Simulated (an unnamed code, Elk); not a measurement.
# Si2W: eigenvalues along the path

```
CELL_PARAMETERS angstrom
-1.60063 1.60063 3.92682
1.60063 -1.60063 3.92682
1.60063 1.60063 -3.92682
ATOMIC_POSITIONS crystal
Si 0.33300 0.33300 0.00000
Si 0.66700 0.66700 0.00000
W 0.00000 0.00000 0.00000
```

Atom numbers follow the list: Si1, Si2, W3.

The cell is COD entry 1010283, as deposited and not checked against the literature; nothing was relaxed. It differs from other determinations. The listed cell was then made from it by scaling, straining or moving an atom.

Spin–orbit coupling is left out, though it moves levels of the heavy atoms by tenths of an eV or more.

Method: DFT, PBE, all-electron APW+lo, Dirac cores, scalar-relativistic bands (Elk 11.2.3 with local patches).

Settings: a Γ-centred 14×14×14 k mesh, Fermi–Dirac smearing of 0.0272 eV, R·Kmax = 8 on the mean sphere radius, lmax = 10, no spin polarisation; local orbitals for empty d or f shells were added to the species files; the unnamed code's LAPW agrees with Elk's plain run of this crystal in finding no gap (where the two part, Elk's levels and gaps are left out).

Path points, in fractions of the reciprocal vectors: Γ (0.000, 0.000, 0.000), X (0.000, 0.000, 0.500), P (0.250, 0.250, 0.250), N (0.000, 0.500, 0.000), M (0.500, 0.500, -0.500), S (0.292, 0.708, -0.292), S0 (-0.292, 0.292, 0.292). Levels in eV from the Fermi level; bands 12 to 29, counted from the lowest band of the run. The gap is zero.

```
# k(1/Å) point b12 b13 b14 b15 b16 b17 b18 b19 b20 b21 b22 b23 b24 b25 b26 b27 b28 b29
0.000 Γ -14.15 -6.88 -3.84 -3.33 -2.88 -2.88 0.69 2.75 2.85 3.22 3.22 4.60 5.63 5.63 8.85 13.69 14.38 14.72
0.198 - -13.99 -6.72 -4.32 -3.30 -3.29 -2.38 -0.10 2.53 3.34 3.34 3.37 4.57 5.79 6.12 9.71 11.36 13.67 14.74
0.397 - -13.50 -6.31 -4.95 -4.21 -3.16 -1.88 -1.61 2.43 3.61 3.68 4.06 4.29 6.66 7.01 8.59 11.68 12.99 12.99
0.595 - -12.73 -5.88 -5.40 -5.17 -2.92 -2.85 -1.91 2.87 3.57 3.85 4.09 4.23 6.39 7.45 8.60 12.50 12.79 13.31
0.793 - -11.74 -6.02 -5.99 -5.63 -3.15 -2.58 -2.30 2.34 3.37 3.83 4.12 4.52 5.18 7.48 11.17 13.11 13.29 13.55
0.991 - -10.66 -6.60 -6.52 -5.67 -3.18 -2.78 -2.19 1.62 3.25 3.55 3.96 4.41 5.17 8.22 11.02 14.03 14.41 15.25
1.190 - -9.81 -6.97 -6.55 -5.61 -4.14 -3.16 -1.84 2.37 2.85 3.20 3.84 4.20 5.40 8.60 9.50 14.72 15.27 15.98
1.388 X -9.51 -7.10 -6.07 -5.56 -5.08 -3.32 -1.69 2.67 3.04 3.18 3.79 4.35 5.20 7.38 10.25 14.54 14.56 16.15
1.521 - -9.48 -7.05 -6.17 -6.08 -4.41 -3.18 -1.79 1.72 3.04 3.58 3.83 4.31 5.70 7.59 10.40 13.70 13.73 17.09
1.655 - -9.43 -6.90 -6.56 -6.41 -3.55 -2.84 -2.05 0.56 3.04 3.73 3.92 4.20 6.31 8.54 10.86 12.03 12.56 17.03
1.788 P -9.39 -6.74 -6.67 -6.67 -3.10 -2.43 -2.43 0.00 3.04 3.75 4.06 4.06 6.46 10.14 10.21 11.59 11.59 17.02
1.984 - -9.44 -7.89 -6.57 -5.37 -2.96 -2.93 -2.35 0.25 2.57 3.41 3.86 5.26 6.92 9.18 10.35 11.69 12.11 16.12
2.180 - -9.56 -8.85 -6.25 -4.11 -3.89 -2.45 -2.21 0.26 2.61 3.50 3.65 6.46 7.46 8.02 10.51 11.42 12.22 14.94
2.377 - -9.72 -9.57 -5.74 -4.91 -3.10 -2.29 -1.67 0.55 2.81 3.84 3.97 5.92 7.47 8.81 9.49 9.88 12.23 14.34
2.573 - -10.02 -9.85 -5.53 -5.17 -2.84 -2.54 -0.86 1.75 2.81 4.37 4.46 4.60 7.52 7.61 8.76 10.28 11.48 14.13
2.769 N -10.17 -9.89 -5.75 -4.87 -2.83 -2.73 -0.44 2.76 2.78 3.95 4.40 5.13 6.39 6.66 9.86 10.63 10.65 14.27
2.981 - -11.36 -8.68 -5.69 -4.73 -2.73 -2.57 -0.81 2.25 3.20 3.23 4.52 5.39 6.86 7.54 9.58 10.03 11.53 12.89
3.193 - -12.51 -7.55 -5.61 -4.18 -2.57 -2.22 -1.36 1.49 2.42 4.05 4.56 5.60 7.33 8.81 9.24 9.75 10.83 12.53
3.405 - -13.40 -6.95 -5.18 -3.55 -2.56 -2.40 -0.96 1.45 2.23 4.37 4.50 5.09 6.46 7.76 9.66 10.74 11.47 13.22
3.617 - -13.96 -6.86 -4.34 -3.33 -2.75 -2.72 0.02 2.25 2.64 3.41 3.96 4.78 5.70 6.30 9.70 11.70 13.04 14.42
3.829 Γ -14.15 -6.88 -3.84 -3.33 -2.88 -2.88 0.69 2.75 2.85 3.22 3.22 4.60 5.63 5.63 8.85 13.69 14.38 14.72
4.029 - -13.98 -7.55 -3.42 -3.24 -2.73 -2.73 0.71 1.91 2.68 2.68 3.18 5.61 6.06 6.06 9.30 13.17 13.69 13.93
4.229 - -13.46 -8.81 -3.61 -2.54 -2.30 -2.30 0.78 1.57 1.60 1.60 4.07 6.50 6.90 6.90 10.11 12.07 12.28 12.28
4.429 - -12.66 -10.11 -3.78 -2.55 -1.62 -1.62 0.43 0.43 0.84 2.71 5.27 6.31 7.92 7.92 8.70 10.28 10.92 10.92
4.629 M -11.96 -10.99 -3.85 -2.66 -0.85 -0.85 -0.51 -0.51 0.87 4.36 4.94 6.04 8.18 8.76 8.76 9.30 9.81 9.81
4.834 - -11.84 -10.79 -4.19 -2.99 -1.15 -0.83 -0.57 -0.45 1.11 4.69 5.29 5.76 7.26 8.37 8.78 9.29 10.24 10.70
5.038 - -11.50 -10.22 -5.59 -2.92 -1.76 -1.50 -0.31 0.06 1.68 3.98 5.40 5.94 6.58 7.64 9.02 10.72 11.31 12.40
5.243 - -10.93 -9.38 -7.24 -2.77 -2.31 -2.14 -0.20 0.97 2.47 2.73 5.18 5.61 6.42 6.97 11.34 11.48 12.51 12.69
5.447 S -10.15 -9.38 -7.76 -3.07 -2.63 -2.57 -0.33 1.75 2.62 3.50 4.39 4.52 6.74 7.77 10.08 10.46 13.14 14.15
5.620 - -10.06 -9.71 -7.10 -3.56 -2.76 -2.69 -0.42 2.27 2.92 3.20 4.26 5.21 6.10 8.15 9.09 11.07 11.71 14.15
5.793 - -10.15 -9.88 -6.07 -4.56 -2.82 -2.72 -0.44 2.74 2.81 3.75 4.24 5.38 6.41 6.67 10.15 10.16 11.02 14.25
5.966 - -10.15 -9.88 -6.07 -4.56 -2.82 -2.72 -0.44 2.74 2.81 3.75 4.24 5.38 6.41 6.67 10.15 10.16 11.02 14.25
6.138 - -10.06 -9.71 -7.10 -3.56 -2.76 -2.69 -0.42 2.27 2.92 3.20 4.26 5.21 6.10 8.15 9.09 11.07 11.71 14.15
6.311 S0 -10.15 -9.38 -7.76 -3.07 -2.63 -2.57 -0.33 1.75 2.62 3.50 4.39 4.52 6.74 7.77 10.08 10.46 13.14 14.15
6.502 - -10.64 -9.23 -6.67 -3.78 -2.77 -2.66 -0.78 2.16 3.06 3.49 4.30 4.69 6.93 8.19 9.34 10.09 11.31 13.65
6.693 - -11.83 -8.14 -5.57 -4.47 -2.79 -2.38 -1.40 2.17 2.72 3.16 4.61 6.11 7.00 7.92 9.40 10.36 10.58 13.18
6.883 - -12.81 -6.91 -5.73 -3.99 -2.73 -2.00 -1.80 1.60 2.29 3.75 5.04 5.70 7.43 7.85 9.40 10.00 11.20 12.34
7.074 - -13.54 -6.32 -5.62 -3.41 -2.70 -2.48 -0.96 1.73 2.26 4.27 4.44 5.38 5.67 7.88 9.68 10.52 11.60 13.80
7.265 - -14.00 -6.73 -4.43 -3.31 -2.77 -2.76 0.05 2.53 2.60 3.34 4.06 4.55 5.57 6.27 9.59 11.79 13.10 14.61
7.456 Γ -14.15 -6.88 -3.84 -3.33 -2.88 -2.88 0.69 2.75 2.85 3.22 3.22 4.60 5.63 5.63 8.85 13.69 14.38 14.72
```

Wall time of the runs with 3 atoms in the input: unnamed code, 3.5 min. They ran on one thread of Arm Neoverse N1 or Arm Neoverse V1 (where recorded). The times give a sense of scale. Some hosts were shared, and the unnamed code was a development build.
